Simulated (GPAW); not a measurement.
Input of a GPAW 26.7.0 run:

Contents of run.py:

```python
from ase import Atoms
from ase.dft.bandgap import bandgap
from ase.io import write
from ase.units import GPa
from gpaw import GPAW, PW

atoms = Atoms(['Au', 'Fe'],
              cell=[[1.4117478522, 0.8150730025, 4.4694532999],
                    [-1.4117478522, 0.8150730025, 4.4694532999],
                    [0.0, -1.630146005, 4.4694532999]],
              scaled_positions=[[0.002445, 0.011189, -0.006849],
                                [0.481315, 0.505405, 0.507591]],
              pbc=True)
atoms.set_initial_magnetic_moments([0.0, 3.0])

calc = GPAW(mode=PW(600),
            xc='PBE',
            kpts={'size': (11, 11, 11), 'gamma': True},
            occupations={'name': 'fermi-dirac', 'width': 0.05},
            nbands=21,
            convergence={'density': 1e-05, 'energy': 1e-05},
            maxiter=150,
            txt='gpaw.txt')
atoms.calc = calc
energy = atoms.get_potential_energy()
forces = atoms.get_forces()
stress = atoms.get_stress()
calc.write('gs.gpw')
write('result.traj', atoms)
print(f'Energy: {energy:.6f} eV')
print('Forces (eV/A):')
print(forces.round(4))
print('Stress (GPa):', (stress / GPa).round(3))
print('Moments:', calc.get_magnetic_moments().round(3))
print('Fermi level:', round(calc.get_fermi_level(), 4), 'eV')
print(f'Gap: {bandgap(calc)[0]:.4f} eV, direct: {bandgap(calc, direct=True)[0]:.4f} eV')
```

Potentials or basis: GPAW PAW data sets (gpaw-data 1.2.1), pw.

Launch:

```bash
$ OMP_NUM_THREADS=1 python run.py
```

Question: What does it give for the site moments?

Answer: Au +0.05; Fe +2.87 μB.

Question: Estimate the band gap on the k mesh.

Answer: None (metal or under the smearing width).

Question: What does it give for the net moment?

Answer: 2.92 μB per cell.

Stress tensor (GPa, compression positive):
```
 0.43 -0.05  0.05
-0.05  0.64  0.21
 0.05  0.21  2.03
```

Caveat: with these Cu and Au data sets, volumes or pressures lay over 1.5 % or 2 GPa off other programs in two to four cells of ten; the program warned that so skewed a cell can give wrong results. The run has no spin-orbit coupling, so splittings on Au are missing.

The PBE single point behind this (2 atoms in its input) took 23 min (wall time) on one thread of Arm Neoverse V2. The host was shared with other jobs, which can slow a run.
